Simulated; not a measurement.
**One structure, 3 elements: BaZn, BaCd, BaHg**

Plane-wave DFT with scalar-relativistic PAW potentials, cutoff 420 eV, Γ-centred meshes chosen by cell and gap, Gaussian smearing with energies taken to zero width. Every cell was relaxed (cell and atoms) in a run of its own, within the symmetry of its start. Functional: PBEsol.

All members share space group Pm-3m and the same sites; only the element on one set of sites changes (Zn, Cd, Hg). Members needn't be the stable form of their composition. Energies over the elements, where given, are against the elements' standard states in the same functional (H₂, N₂, O₂ and halogens uncorrected, Hg as a solid). The first member:

Space group Pm-3m (No. 221). a = 3.991 Å, b = 3.991 Å, c = 3.991 Å, α = 90.00°, β = 90.00°, γ = 90.00°
```tsv
atom	site	symmetry	x	y	z
Ba	1a	m-3m	0.0000	0.0000	0.0000
Zn	1b	m-3m	0.5000	0.5000	0.5000
```

```tsv
compound	V (Å³/atom)	a (Å)	energy over elements (eV/atom)
BaZn	31.78	3.991	-0.133
BaHg	34.19	4.089	-0.572
```

Predict the member with Cd.

V (Å³/atom) 35.73, a (Å) 4.150, energy over elements (eV/atom) -0.309. Interpolating linearly in period between Zn and Hg would give 32.98 Å³/atom (7.7 % too small), with -0.353 eV/atom over the elements. Over the whole series the volume has no steady trend down the group (least for Zn); all are metallic on the mesh; binding against the elements strengthens. Hg is no larger than Cd here (34.19 against 35.73 Å³/atom), as one expects from the lanthanide contraction and relativistic shrinking of 6s.

Spin-orbit coupling is left out, which matters for the bands of heavy elements.

Cost: 7 timed runs behind this took 0.83 to 29 s of wall time each (median 5.3 s), on 1 to 4 threads (processor not recorded). The program was a development build.
